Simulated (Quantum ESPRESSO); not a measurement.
# LiHg: band structure with LDA

Crystal: LiHg.

```
CELL_PARAMETERS angstrom
3.28700 0.00000 0.00000
0.00000 3.28700 0.00000
0.00000 0.00000 3.28700
ATOMIC_POSITIONS crystal
Hg 0.50000 0.50000 0.50000
Li 0.00000 0.00000 0.00000
```

| Item | Value |
| --- | --- |
| Program | Quantum ESPRESSO 7.5 |
| Task | band structure |
| Functional | LDA |
| Potentials or basis | PseudoDojo 0.4 FR PBE standard |
| Cutoff | 1007 eV |
| Density cutoff | 4027 eV |
| k mesh | 8 × 8 × 8 |
| Occupations | fermi-dirac, width 0.05 eV |
| Spin | spin-orbit coupling, no magnetisation |
| Form of the LDA correlation | PZ81 |
| Mixing beta | 0.5 |
| Most SCF iterations | 120 |
| SCF threshold | 4e-10 Ry |

The pressure is -3.5 GPa. The band gap on the k mesh is none (metal or under the smearing width).

Levels at the corners of the path, in eV from the Fermi level:
```csv
point,band 19,band 20,band 21,band 22,band 23,band 24,band 25,band 26
Γ,-6.32,-6.32,-5.71,-5.71,4.46,4.46,5.62,5.62
X,-5.93,-5.93,-4.27,-4.27,-2.32,-2.32,8.63,8.63
M,-5.60,-5.60,-1.62,-1.62,-1.29,-1.29,-0.56,-0.56
Γ,-6.32,-6.32,-5.71,-5.71,4.46,4.46,5.62,5.62
R,-5.67,-5.67,1.21,1.21,1.42,1.42,3.09,3.09
X,-5.93,-5.93,-4.27,-4.27,-2.32,-2.32,8.63,8.63
M,-5.60,-5.60,-1.62,-1.62,-1.29,-1.29,-0.56,-0.56
R,-5.67,-5.67,1.21,1.21,1.42,1.42,3.09,3.09
```

Run time: 2.4 min on 1 thread of Arm Neoverse V2, with other jobs on the host, peak memory 0.21 GiB.

Caveat: the potentials were made for another functional, which shifts forces and pressure.
